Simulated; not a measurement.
# LuN: one cell under several functionals

Aim: hold the geometry of LuN and change the functional (LDA, PBEsol, r²SCAN), with LAPW and PAW, to see how pressure and electronic structure move. Some runs scale the volume too.

Computed with an electronic-structure code (DFT, scalar-relativistic, functionals as named in each step, unless a step's input says otherwise).

## Step 1: The starting structure

It takes space group Fm-3m (No. 225, cubic). The conventional cell has a = 4.766 Å, b = 4.766 Å, c = 4.766 Å, α = 90.00°, β = 90.00°, γ = 90.00°. Lu (site symmetry m-3m) is surrounded by 6 N at 2.38 Å. N (site symmetry m-3m) has 6 Lu at 2.38 Å as nearest neighbours.

As a file:

```
CELL_PARAMETERS angstrom
0.00000 2.38300 2.38300
2.38300 0.00000 2.38300
2.38300 2.38300 0.00000
ATOMIC_POSITIONS crystal
Lu 0.00000 0.00000 0.00000
N 0.50000 0.50000 0.50000
```

Atoms are numbered in the order of the input: Lu1, N2.

## Step 2: LDA, LAPW

input.yaml reads:

```yaml
crystal:
  lattice:
    - [0.0, 2.383, 2.383]
    - [2.383, 0.0, 2.383]
    - [2.383, 2.383, 0.0]
  atoms:
    - { symbol: Lu, position: [0.0, 0.0, 0.0] }
    - { symbol: "N", position: [0.5, 0.5, 0.5] }
kpoints:
  mp_grid: { grid: [11, 11, 11] }
  band_path:
    path:
      - [0.0, 0.0, 0.0]
      - [0.5, 0.0, 0.5]
      - [0.625, 0.25, 0.625]
      - [0.375, 0.375, 0.75]
      - [0.0, 0.0, 0.0]
      - [0.5, 0.5, 0.5]
      - [0.5, 0.25, 0.75]
      - [0.5, 0.0, 0.5]
    npoints: 5
scf:
  occupations: { method: fermi_dirac, width: 0.01 }
hamiltonian:
  xc: lda
  pseudopotentials: { kind: all_electron, lapw: { basis_error: 0.00025 } }
output:
  forces: true
  stress: true
  eigenvalues: true
```

Output, shortened:

```text
LAPW: plane waves up to 9.675 Å⁻¹, error target 2.5e-4 eV per atom; small_component_spin mean_spin; N in spheres of 1.015 Å, 7 of its electrons in bands, Dirac shells []; Lu in spheres of 1.368 Å, 41 of its electrons in bands, Dirac shells []
[...]
Pseudopotentials: kind: all_electron
Pseudopotential: Lu, LAPW, valence charge 41, Koelling and Harmon's equation, gaussian nucleus
Pseudopotential: N, LAPW, valence charge 7, Koelling and Harmon's equation, gaussian nucleus
Functional definition: SPW92
[...]
Crystal: 2 atoms, lattice volume = 27.065 Å³
Basis set: ecut = 356.64196321311323 eV, 411 PW (Γ), exchange–correlation at level 2
Bands: 29, of which v1, the nominal top of the filled ones, is band 24 counted from 1 (23 counted from 0)
Symmetry: 48 space group operations
Space group: Fm-3m (ITA 225), of the structure as read, at distance tolerance 3.0e-5 Å
k-points: 56 of 1331
[...]
SCF iter   1: F=—  HF=-397490.142159 eV  |F-HF|=—  |Δ(HF+E_count)|=         —  Δρ=1.20e-1  dr2=5.62e0  ethr=1.17e-2  ⟨swp⟩=2.0  Hψ=9795  notcnv=0
[...]
the basis was enlarged: its passes take 311.2 KiB over the memory plan, 1 of 1 planned eigensolver slots
[...]
SCF iter   9: F=-397487.798499 eV  HF=-397487.798499 eV  |F-HF|=1.75e-10  |Δ(HF+E_count)|=   1.02e-7  Δρ=1.17e-6  dr2=3.20e-10  ethr=5.11e-10  ⟨swp⟩=2.0  Hψ=4927  notcnv=0
[...]
NSCF: frozen V_eff on 36 k-points
SCF converged after 9 iterations
Free energy (F): -397487.798499 eV
[...]
E sigma→0 (E₀):  -397487.798467 eV
Entropy (-TS):   -0.000064 eV (-0.032 meV/atom)
Fermi energy:    17.566556 eV
[...]
--- Forces (eV/Å), atoms counted from 1 ---
  atom   1  Lu    -0.00000000     0.00000000    -0.00000000
  atom   2  N      0.00000000     0.00000000     0.00000000
[...]
--- Stress (GPa, compression-positive) ---
      -12.006245       0.000000      -0.000000
        0.000000     -12.006245       0.000000
       -0.000000       0.000000     -12.006245
  P = ⅓ Tr σ = -12.0062 GPa (-120.062 kbar)
--- Band table (eV; the first three rows and the last of 56) ---
[...]
```

Run time: 19 s. Hardware: 1 thread, shared host.

Result: pressure -12.01 GPa; no gap.

## Step 3: LDA, PAW

input.yaml: that of step 2 with these lines changed.

```diff
@@ -25,3 +25,3 @@
   xc: lda
-  pseudopotentials: { kind: all_electron, lapw: { basis_error: 0.00025 } }
+  pseudopotentials: { kind: paw }
 output:
@@ -30 +30,2 @@
   eigenvalues: true
+  efg: { contact_densities: true }
```

Output, shortened:

```text
Lu: output.efg is read without spin–orbit coupling, which moves field gradients at and beside such atoms by some per cent and up to a factor of two; PAW files take it under magnetization.noncollinear and magnetization.spin_orbit
[...]
Pseudopotentials: kind: paw
Pseudopotential: Lu, paw, valence charge 25, recommended cutoff 420 eV (normal)
Pseudopotential: N, paw, valence charge 5, recommended cutoff 420 eV (normal)
Functional definition: SPW92
[...]
Crystal: 2 atoms, lattice volume = 27.065 Å³
Basis set: ecut = 420 eV, 531 PW (Γ)
Bands: 19, of which v1, the nominal top of the filled ones, is band 15 counted from 1 (14 counted from 0)
Symmetry: 48 space group operations
Space group: Fm-3m (ITA 225), of the structure as read, at distance tolerance 3.0e-5 Å
k-points: 56 of 1331
[...]
  atom   1  Lu    -0.00000000     0.00000000     0.00000000
  atom   2  N      0.00000000    -0.00000000    -0.00000000
[...]
--- Stress (GPa, compression-positive) ---
      -12.030148      -0.000000      -0.000000
        0.000000     -12.030148      -0.000000
       -0.000000       0.000000     -12.030148
  P = ⅓ Tr σ = -12.0301 GPa (-120.301 kbar)
--- PAW observables at the nuclei: V_zz in 10²¹ V/m², potentials from the cell's mean, atoms counted from 1 ---
  atom   1  Lu V_zz =    -0.000000   η = 0.0000   by run symmetry: forbidden
            electrostatic potential = -13874.077107 V   contact ρ = 6938583.657424 e/Å³
  atom   2  N  V_zz =    -0.000000   η = 0.0000   by run symmetry: forbidden
            electrostatic potential = -524.281433 V   contact ρ = 1391.447620 e/Å³
--- Band table (eV; the first three rows and the last of 56) ---
  k-point 0: bands = ["-38.2893", "-8.7526", "-8.7526", "-8.7526", "2.4745", "12.6278", "12.6278", "12.6278", "12.8031", "12.9814", "12.9814", "12.9814", "16.3098", "16.3098", "16.3098", "19.3499", "19.3499", "19.3499", "19.6313"]
[...]
```

Wall time 3.8 s (1 thread, shared host).

Read from it: pressure -12.03 GPa; no gap.

## Step 4: LDA, LAPW, volume × 1.04

input.yaml reads:

```yaml
crystal:
  lattice:
    - [0.0, 2.4143588593, 2.4143588593]
    - [2.4143588593, 0.0, 2.4143588593]
    - [2.4143588593, 2.4143588593, 0.0]
  atoms:
    - { symbol: Lu, position: [0.0, 0.0, 0.0] }
    - { symbol: "N", position: [0.5, 0.5, 0.5] }
kpoints:
  mp_grid: { grid: [11, 11, 11] }
scf:
  occupations: { method: fermi_dirac, width: 0.01 }
hamiltonian:
  xc: lda
  pseudopotentials: { kind: all_electron, lapw: { basis_error: 0.00025 } }
output:
  forces: true
  stress: true
  eigenvalues: true
```

Output, shortened:

```text
LAPW: plane waves up to 9.535 Å⁻¹, error target 2.5e-4 eV per atom; small_component_spin mean_spin; N in spheres of 1.030 Å, 7 of its electrons in bands, Dirac shells []; Lu in spheres of 1.385 Å, 41 of its electrons in bands, Dirac shells []
[...]
Pseudopotentials: kind: all_electron
Pseudopotential: Lu, LAPW, valence charge 41, Koelling and Harmon's equation, gaussian nucleus
Pseudopotential: N, LAPW, valence charge 7, Koelling and Harmon's equation, gaussian nucleus
Functional definition: SPW92
[...]
Crystal: 2 atoms, lattice volume = 28.147 Å³
Basis set: ecut = 346.40308566483867 eV, 411 PW (Γ), exchange–correlation at level 2
Bands: 29, of which v1, the nominal top of the filled ones, is band 24 counted from 1 (23 counted from 0)
Symmetry: 48 space group operations
Space group: Fm-3m (ITA 225), of the structure as read, at distance tolerance 3.0e-5 Å
k-points: 56 of 1331
[...]
SCF iter   1: F=—  HF=-397490.030900 eV  |F-HF|=—  |Δ(HF+E_count)|=         —  Δρ=1.17e-1  dr2=5.63e0  ethr=1.17e-2  ⟨swp⟩=2.0  Hψ=9626  notcnv=0
[...]
the basis was enlarged: its passes take 311.2 KiB over the memory plan, 1 of 1 planned eigensolver slots
[...]
SCF iter   8: F=-397487.698725 eV  HF=-397487.698725 eV  |F-HF|=7.39e-9  |Δ(HF+E_count)|=   1.14e-5  Δρ=2.45e-6  dr2=1.00e-9  ethr=6.46e-8  ⟨swp⟩=2.0  Hψ=4929  notcnv=0
[...]
SCF converged after 8 iterations
Free energy (F): -397487.698725 eV
[...]
E sigma→0 (E₀):  -397487.698689 eV
Entropy (-TS):   -0.000073 eV (-0.036 meV/atom)
Fermi energy:    16.890121 eV
[...]
--- Forces (eV/Å), atoms counted from 1 ---
  atom   1  Lu     0.00000000    -0.00000000    -0.00000000
  atom   2  N      0.00000000    -0.00000000    -0.00000000
[...]
--- Stress (GPa, compression-positive) ---
      -17.326797      -0.000000       0.000000
       -0.000000     -17.326797      -0.000000
        0.000000      -0.000000     -17.326797
  P = ⅓ Tr σ = -17.3268 GPa (-173.268 kbar)
--- Band table (eV; the first three rows and the last of 56) ---
[...]
```

Wall time 15 s (1 thread, shared host).

In short: pressure -17.33 GPa; no gap.

## Step 5: LDA, PAW, volume × 1.04

input.yaml: that of step 4 with these lines changed.

```diff
@@ -14,3 +14,3 @@
   xc: lda
-  pseudopotentials: { kind: all_electron, lapw: { basis_error: 0.00025 } }
+  pseudopotentials: { kind: paw }
 output:
@@ -19 +19,2 @@
   eigenvalues: true
+  efg: { contact_densities: true }
```

Output, shortened:

```text
Lu: output.efg is read without spin–orbit coupling, which moves field gradients at and beside such atoms by some per cent and up to a factor of two; PAW files take it under magnetization.noncollinear and magnetization.spin_orbit
[...]
Pseudopotentials: kind: paw
Pseudopotential: Lu, paw, valence charge 25, recommended cutoff 420 eV (normal)
Pseudopotential: N, paw, valence charge 5, recommended cutoff 420 eV (normal)
Functional definition: SPW92
[...]
Crystal: 2 atoms, lattice volume = 28.147 Å³
Basis set: ecut = 420 eV, 537 PW (Γ)
Bands: 19, of which v1, the nominal top of the filled ones, is band 15 counted from 1 (14 counted from 0)
Symmetry: 48 space group operations
Space group: Fm-3m (ITA 225), of the structure as read, at distance tolerance 3.0e-5 Å
k-points: 56 of 1331
[...]
  atom   1  Lu    -0.00000000     0.00000000    -0.00000000
  atom   2  N      0.00000000    -0.00000000    -0.00000000
[...]
--- Stress (GPa, compression-positive) ---
      -17.359523       0.000000       0.000000
        0.000000     -17.359523      -0.000000
       -0.000000      -0.000000     -17.359523
  P = ⅓ Tr σ = -17.3595 GPa (-173.595 kbar)
--- PAW observables at the nuclei: V_zz in 10²¹ V/m², potentials from the cell's mean, atoms counted from 1 ---
  atom   1  Lu V_zz =    -0.000000   η = 0.0000   by run symmetry: forbidden
            electrostatic potential = -13873.164903 V   contact ρ = 6938577.697290 e/Å³
  atom   2  N  V_zz =    -0.000000   η = 0.0000   by run symmetry: forbidden
            electrostatic potential = -523.429104 V   contact ρ = 1391.564327 e/Å³
--- Band table (eV; the first three rows and the last of 56) ---
  k-point 0: bands = ["-39.1427", "-9.6223", "-9.6223", "-9.6223", "1.9269", "11.8243", "11.8243", "11.8243", "11.9654", "12.1264", "12.1264", "12.1264", "15.5560", "15.5560", "15.5560", "18.5699", "18.6004", "18.6004", "18.6004"]
[...]
```

Wall time 3.3 s (1 thread, shared host).

Read from it: pressure -17.36 GPa; no gap.

## Step 6: PBEsol, LAPW

input.yaml reads:

```yaml
crystal:
  lattice:
    - [0.0, 2.383, 2.383]
    - [2.383, 0.0, 2.383]
    - [2.383, 2.383, 0.0]
  atoms:
    - { symbol: Lu, position: [0.0, 0.0, 0.0] }
    - { symbol: "N", position: [0.5, 0.5, 0.5] }
kpoints:
  mp_grid: { grid: [11, 11, 11] }
  band_path:
    path:
      - [0.0, 0.0, 0.0]
      - [0.5, 0.0, 0.5]
      - [0.625, 0.25, 0.625]
      - [0.375, 0.375, 0.75]
      - [0.0, 0.0, 0.0]
      - [0.5, 0.5, 0.5]
      - [0.5, 0.25, 0.75]
      - [0.5, 0.0, 0.5]
    npoints: 5
scf:
  occupations: { method: fermi_dirac, width: 0.01 }
hamiltonian:
  xc: pbesol
  pseudopotentials: { kind: all_electron, lapw: { basis_error: 0.00025 } }
output:
  forces: true
  stress: true
  eigenvalues: true
```

Output, shortened:

```text
LAPW: plane waves up to 9.680 Å⁻¹, error target 2.5e-4 eV per atom; small_component_spin mean_spin; N in spheres of 1.014 Å, 7 of its electrons in bands, Dirac shells []; Lu in spheres of 1.369 Å, 41 of its electrons in bands, Dirac shells []
[...]
Pseudopotentials: kind: all_electron
Pseudopotential: Lu, LAPW, valence charge 41, Koelling and Harmon's equation, gaussian nucleus
Pseudopotential: N, LAPW, valence charge 7, Koelling and Harmon's equation, gaussian nucleus
Functional definition: PBEsol
[...]
Crystal: 2 atoms, lattice volume = 27.065 Å³
Basis set: ecut = 357.00226159806857 eV, 411 PW (Γ), exchange–correlation at level 2
Bands: 29, of which v1, the nominal top of the filled ones, is band 24 counted from 1 (23 counted from 0)
Symmetry: 48 space group operations
Space group: Fm-3m (ITA 225), of the structure as read, at distance tolerance 3.0e-5 Å
k-points: 56 of 1331
[...]
the basis was enlarged: its passes take 532.1 KiB over the memory plan, 1 of 1 planned eigensolver slots
[...]
SCF iter   9: F=-397610.594405 eV  HF=-397610.594405 eV  |F-HF|=2.91e-10  |Δ(HF+E_count)|=   6.65e-8  Δρ=4.80e-7  dr2=4.37e-11  ethr=3.71e-10  ⟨swp⟩=2.0  Hψ=4926  notcnv=0
[...]
NSCF: frozen V_eff on 36 k-points
SCF converged after 9 iterations
Free energy (F): -397610.594405 eV
[...]
E sigma→0 (E₀):  -397610.594373 eV
Entropy (-TS):   -0.000063 eV (-0.031 meV/atom)
Fermi energy:    17.802766 eV
[...]
--- Forces (eV/Å), atoms counted from 1 ---
  atom   1  Lu     0.00000000    -0.00000000     0.00000000
  atom   2  N      0.00000000     0.00000000     0.00000000
[...]
--- Stress (GPa, compression-positive) ---
       -6.877146       0.000000       0.000000
        0.000000      -6.877146       0.000000
        0.000000       0.000000      -6.877146
  P = ⅓ Tr σ = -6.8771 GPa (-68.771 kbar)
--- Band table (eV; the first three rows and the last of 56) ---
[...]
```

It took 19 s on 1 thread, shared host.

This run gives: pressure -6.88 GPa; no gap.

(Continued in part 2 of 2.)
